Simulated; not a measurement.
**SbSI: reading a single point**

```xyz
12
Lattice="8.4340 0.0000 0.0000 0.0000 10.0277 0.0000 0.0000 0.0000 4.0586" Properties=species:S:1:pos:R:3 pbc="T T T"
S     7.0879    0.4994    1.0147
S     1.3461    9.5283    3.0440
S     2.8709    4.5145    1.0147
S     5.5630    5.5132    3.0440
Sb    1.0028    1.2464    1.0147
Sb    7.4312    8.7813    3.0440
Sb    5.2198    3.7674    1.0147
Sb    3.2142    6.2603    3.0440
I     4.2845    8.2989    1.0147
I     4.1495    1.7288    3.0440
I     0.0675    6.7426    1.0147
I     8.3665    3.2851    3.0440
```

Single point with PBE, no spin polarisation. Cutoff 420 eV, PAW datasets, 3×3×6 Γ-centred k mesh, fermi-dirac filling (width 0.1 eV).

**Question.** What is the band gap?

**Answer.** The gap is 1.63 eV, indirect (the least direct gap found is 1.74 eV).

**Question.** Is the cell too large or too small?

**Answer.** The pressure is 3.3 GPa (compression positive), so with the atoms held at these fractions the cell would first expand.

**Question.** Describe some of the short contacts.

**Answer.** S–Sb at 2.46 Å: least valence density 0.57 e/Å³ and ELF 0.54 there. I–Sb at 3.07 Å: least valence density 0.26 e/Å³ and ELF 0.44 there. I–S at 3.58 Å: least valence density 0.08 e/Å³ and ELF 0.07 there, a closed-shell (ionic or weak) contact. Both are smooth PAW fields, read partly inside the augmentation spheres.

**Question.** How is the charge shared?

**Answer.** Bader charges in e: Sb +1.15, S -0.78, I -0.37. In the mean Sb gives up most and S takes most.

**Question.** What is the character of the valence top and the conduction bottom?

**Answer.** Within 0.7 eV of the edges, the states project mainly on I p (51 %) and S p (31 %) below the gap and on Sb p (60 %), I p (14 %) and S p (14 %) above it.

**Question.** Which atom feels the largest force, and which way?

**Answer.** The largest is on Sb5 (and as large on other atoms): 0.38 eV/Å, components (0.38, 0.02, 0.00). It makes 165° with the line to a nearest neighbour, S1 at 2.46 Å, pointing away from it.

**Question.** What is the formation energy?

**Answer.** -0.29 eV an atom against the elements' usual phases (free molecules for gases, crystals otherwise, with no correction for O₂ or N₂), so it is bound against them; other compounds may still compete. Relaxing would lower it.

Origin: a database entry at a rescaled volume. Caveats: no spin-orbit coupling, which can shift this gap by tenths of an eV.

The run behind this (12 atoms in its input) took 3 min of wall time on one thread of Intel Xeon Platinum 8488C (Sapphire Rapids). Launch command: `dft run input.yaml --threads 1 --pin off --max-ram 2560MiB --backend cpu --events-out ev --progress --plain --runs-dir out`. The host was shared with other jobs. The program was a development build.
